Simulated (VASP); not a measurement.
Here is a VASP 6.6.1 calculation.

File INCAR:

```
PREC = Accurate
ENCUT = 520
EDIFF = 1E-6
ISMEAR = -1
SIGMA = 0.08
LREAL = False
LASPH = True
NELM = 100
ALGO = Fast
ISIF = 2
LWAVE = False
LCHARG = False
GGA = PE
NBANDS = 18
```

KPOINTS

```
Automatic mesh
0
Gamma
  12 12 12
```

File POSCAR:

```
ScPt
1.0
    3.3060044051      0.0000000000      0.0000000000
    0.0000000000      3.3060044051      0.0000000000
    0.0000000000      0.0000000000      3.2565385215
Sc Pt
1 1
Direct
    0.5000000000      0.5000000000      0.5000000000
    0.0000000000      0.0000000000      0.0000000000
```

Potentials or basis: VASP PAW PBE potentials, release 64 (Sc_sv, Pt).

Command:

```console
$ cat potpaw_PBE.64/Sc_sv/POTCAR potpaw_PBE.64/Pt/POTCAR > POTCAR
$ mpirun -np 1 vasp_std > vasp.out
```

(1) What does it give for the band gap on the k mesh?

(2) Predict the pressure.

Results:

(1) none (metal or under the smearing width).

(2) 2.1 GPa.

Timing: the PBE single point behind this (2 atoms in its input) needed 2.9 min (wall time) on one MPI rank of Intel Xeon Platinum 8375C (Ice Lake). The host was shared with other jobs.
